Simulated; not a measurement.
Convergence of MnGa$_{4}$ with the smearing width on a coarse mesh

Theory: DFT r2SCAN, scalar-relativistic, plane waves, PAW.

```cif
data_structure
_symmetry_space_group_name_H-M 'P 1'
_symmetry_Int_Tables_number 1
_cell_length_a 4.8010
_cell_length_b 4.8010
_cell_length_c 4.8010
_cell_angle_alpha 109.471
_cell_angle_beta 109.471
_cell_angle_gamma 109.471
_cell_volume 85.19
loop_
_atom_site_label
_atom_site_type_symbol
_atom_site_fract_x
_atom_site_fract_y
_atom_site_fract_z
_atom_site_occupancy
Mn1 Mn 0.00000 0.00000 0.00000 1
Ga1 Ga 0.00000 0.00000 0.50000 1
Ga2 Ga 0.00000 0.50000 0.00000 1
Ga3 Ga 0.50000 0.00000 0.00000 1
Ga4 Ga 0.50000 0.50000 0.50000 1
```

The plane-wave cutoff is 500 eV. The Γ-centred k-mesh is 5×5×5 and the list of starting moments (μB, in atom order) is 1.26 0 0 0 0. The check for lower electronic states after the SCF is asked for but not made.

The atoms stay fixed while the smearing width on a coarse mesh is varied. ΔE is the energy extrapolated to zero smearing, less that of the reference run (10×10×10 Γ-centred mesh, Gaussian smearing 0.1 eV). The cell isn't necessarily relaxed at this level. Pressure is positive in compression.

| rule, width (eV) | ΔE (meV/atom) | ΔF, free energy (meV/atom) | P (GPa) | cell moment (μB) |
| --- | --- | --- | --- | --- |
| Gaussian 0.01 | -7.41 | -6.65 | 0.09 | 0.95 |
| Gaussian 0.05 | -7.46 | -6.74 | 0.08 | 0.95 |
| Gaussian 0.1 | -7.47 | -6.88 | 0.09 | 0.95 |
| Gaussian 0.2 | ? | ? | ? | ? |
| Gaussian 0.4 | -4.79 | -14.8 | 0.25 | 0.89 |

**Question.** Fill in the withheld rows.

**Answer.** The withheld rows:

| rule, width (eV) | ΔE (meV/atom) | ΔF, free energy (meV/atom) | P (GPa) | cell moment (μB) |
| --- | --- | --- | --- | --- |
| Gaussian 0.2 | -6.95 | -7.88 | 0.13 | 0.92 |

Moments started parallel; other magnetic orders weren't tried and can lie lower.

Cost: 5 runs of about 2.8 core-minutes in all, on Intel Xeon Processor @ 2.50GHz (Skylake/Cascade Lake) (shared hosts).